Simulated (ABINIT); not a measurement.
YSb2:

```
Sb Y
1.0
     1.80125   -3.18501    0.00000
     1.80125    3.18501    0.00000
     0.00000    0.00000    7.51645
Sb Y
2 1
Direct
  0.00000 0.50000 0.32623
  0.50000 0.00000 0.67376
  0.00000 0.00000 0.00000
```

The cell comes from a database or a generator and needn't be the stable form of this composition.

```yaml
Program: ABINIT 10.8.3 (patched build)
Task: single point
Functional: PBE
Potentials_or_basis: JTH PAW PBE v2.0
Cutoff: 435 eV
k_mesh: 9 × 9 × 4
Occupations: fermi-dirac, width 0.05 eV
Spin: no spin polarisation
```

On this cell: pressure -0.2 GPa; largest force 0.076 eV/Å; band gap on the k mesh none (metal or under the smearing width).

The same run follows on a disturbed copy (atoms moved at random, drawn with an rms of 0.05 Å):

```xyz
3
Lattice="1.8013 -3.1850 0.0000 1.8013 3.1850 0.0000 0.0000 0.0000 7.5165" Properties=species:S:1:pos:R:3 pbc="T T T"
Sb    0.9191    1.5767    2.4574
Sb    0.9075   -1.6342    5.0399
Y    -0.0173   -0.0416    0.0025
```

What changes?

The energy (extrapolated to zero smearing) moves by +2.0 meV/atom; pressure -0.4 GPa; largest force 0.225 eV/Å; band gap on the k mesh none (metal or under the smearing width).

Forces on the atoms (eV/Å):
```
Sb  -0.041 -0.065 -0.140
Sb   0.003  0.017  0.225
Y    0.037  0.048 -0.085
```

Stress tensor (GPa, compression positive):
```
-0.22  0.08 -0.08
 0.08 -0.34 -0.35
-0.08 -0.35 -0.53
```

Cost: of two timed runs behind this (PBE single point; inputs of 3 atoms), the shorter took 1.9 min of wall time and the longer 4.3 min, on one thread of Arm Neoverse V2. Launch command: `abinit run.abi > log 2>&1`. The hosts were shared with other jobs.
